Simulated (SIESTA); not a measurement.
# SrO in SIESTA: the effect of strain zz

The system is SrO.

```
Sr O
1.0
     0.00000    2.56630    2.46365
     2.56630    0.00000    2.46365
     2.56630    2.56630    0.00000
Sr O
1 1
Direct
  0.50000 0.50000 0.50000
  0.00000 0.00000 0.00000
```

The cell isn't the ideal one: cell strained along z.

Alike in all runs:

| Item | Value |
| --- | --- |
| Program | SIESTA 5.4.2 |
| Task | band structure |
| Functional | PBE |
| Potentials or basis | PseudoDojo 0.4 standard (PBE files) |
| Basis | DZP (energy shift 0.003 Ry; two zetas on semicore shells; d shell added on Sr) |
| Grid cutoff | 800 Ry |
| Energy shift | 0.003 Ry |
| k mesh | 9 × 9 × 9 |
| Occupations | fermi-dirac, width 0.05 eV |
| Spin | no spin polarisation |

```csv
strain zz,gap on the mesh (eV),pressure (GPa)
-0.04,3.06,9.3
-0.02,3.20,6.5
-0.01,3.26,5.2
0,3.31,4.1
0.01,3.29,3.1
0.02,?,?
0.04,3.25,0.5
```

Problem. What does the run with strain zz 0.02 give?

Solution. gap on the mesh 3.28 eV; pressure 2.1 GPa.

Worked out: A parabola through the other rows of the gap on the mesh, of slope -1.05 eV per unit of strain zz there, gives 3.30 eV, against the run's 3.28. A parabola through the other rows of the pressure, of slope -89.7 GPa per unit of strain zz there, gives 2.1 GPa, against the run's 2.1.

Caveats: the basis of atomic orbitals isn't converged, which shifts pressures, moduli and gaps.

A k mesh can miss the band edges.

Timing: 7 timed runs behind this (PBE band structure; inputs of 2 atoms) needed 34 to 42 s of wall time each (median 39 s), on one thread of Arm Neoverse V2. The hosts were shared with other jobs, which can slow a run.
